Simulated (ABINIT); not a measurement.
LiO:

```xyz
2
Lattice="2.5381 0.0000 0.0000 0.0000 2.5381 0.0000 0.0000 0.0000 2.5381" Properties=species:S:1:pos:R:3 pbc="T T T"
O     0.0000    0.0000    0.0000
Li    1.2691    1.2691    1.2691
```

The cell comes from a database or a generator and needn't be the stable form of this composition.

Program: ABINIT 10.8.3 (patched build). Alike in all runs: task band structure; potentials or basis JTH PAW PBE v2.0; no spin polarisation; cell as given; k mesh 10 × 10 × 10; cutoff (eV) 762; smearing fermi-dirac 0.05 eV. Hardware: 1 thread of Intel(R) Xeon(R) 6975P-C (Granite Rapids), with other jobs on the host.

Q: Order these runs on this cell by their wall time, lowest first.
A. level TB-mBJ
B. level SCAN
C. level AM05

A: C (12 s), B (29 s), A (74 s).

Caveats: an odd number of electrons without spin polarisation forces a metal; a magnetic or distorted state may lie lower.
